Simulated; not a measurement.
# TiMo: the effect of functional

TiMo:

```xyz
2
Lattice="1.6041 -2.3761 0.0000 1.6041 2.3761 0.0000 0.0000 0.0000 4.2789" Properties=species:S:1:pos:R:3 pbc="T T T"
Mo    0.0000    0.0000    0.0000
Ti    1.6041    0.0000    2.1394
```

The cell comes from a database or a generator and needn't be the stable form of this composition.

The cell isn't the ideal one: volume scaled by 1.02.

Alike in all runs:

* Program: an electronic-structure code
* Task: single point
* Potentials or basis: built-in PAW
* k mesh: 10 × 10 × 6
* Occupations: fermi-dirac, width 0.05 eV
* Spin: no spin polarisation

Task: One run gave: pressure -14.4 GPa. Which functional did it use?
A. PBEsol
B. LDA
C. r2SCAN

Result: B.

```tsv
functional	cutoff	pressure (GPa)
LDA	420 eV (not typed: the program's choice for these potentials)	-14.4
PBEsol	420 eV (not typed: the program's choice for these potentials)	-9.7
r2SCAN	500 eV (not typed: the program's choice for these potentials)	-5.3
```

Caveats: the PAW data sets come from PBE, with cores solved anew for the run's functional, which leaves a small shift of forces and pressure.

Runs at the PBE level aren't shown here.

Wall-clock times with 2 atoms in the input: PBEsol single point, 2.7 s; LDA single point, 4 s; r2SCAN single point, 7.7 s. They ran on one thread of Intel Xeon at 2.3 GHz. Each time covers all that its run computed. The hosts were shared, and the program was a development build.
